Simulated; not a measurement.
A plane-wave DFT run (scalar-relativistic PAW potentials unless the input names others): input and command.

```yaml
crystal:
  lattice:
    - [3.1393032032, 0.0, 0.0]
    - [0.0, 3.1393032032, 0.0]
    - [0.0, 0.0, 25.6594677495]
  atoms:
    - { symbol: Xx, position: [0.5, 0.5, 0.3312617425] }
    - { symbol: C, position: [0.0, 0.0, 0.3312617425] }
    - { symbol: Ta, position: [0.0, 0.0, 0.417772601] }
    - { symbol: C, position: [0.5, 0.5, 0.417772601] }
    - { symbol: Ta, position: [0.5, 0.5, 0.5000022617] }
    - { symbol: C, position: [0.0, 0.0, 0.5043216098] }
    - { symbol: Ta, position: [0.0, 0.0, 0.5860070663] }
    - { symbol: C, position: [0.5, 0.5, 0.6071207662] }
    - { symbol: F, position: [0.5, 0.5, 0.6649075126] }
basis:
  ecutwfc: 420
kpoints:
  mp_grid: { grid: [9, 9, 1] }
hamiltonian:
  xc: pbesol
scf:
  occupations: { method: gaussian, width: 0.1 }
  max_iter: 60
output:
  forces: true
  eigenvalues: true
efield:
  axis: 3
  dipole_correction: true
  ramp_width: 0.04
```

```bash
dft run input.yaml --threads 2 --pin off --max-ram 5120MiB --backend cpu --events-out ev --progress --plain --runs-dir out
```

Question: What will the program do with this input?

Answer: The program refuses it, because of an unknown element (crystal.atoms[0].symbol: "Ta" → "Xx"). With the sound run's settings it is accepted.

Abridged log:
```
Error: YAML parse error: error: line 7 column 17: `Xx` is not an element symbol (H … Og, case-exact)
 --> <input>:7:17
  |
5 |     - [0.0, 0.0, 25.6594677495]
6 |   atoms:
7 |     - { symbol: Xx, position: [0.5, 0.5, 0.3312617425] }
  |                 ^ `Xx` is not an element symbol (H … Og, case-exact)
8 |     - { symbol: C, position: [0.0, 0.0, 0.3312617425] }
9 |     - { symbol: Ta, position: [0.0, 0.0, 0.417772601] }
  |
```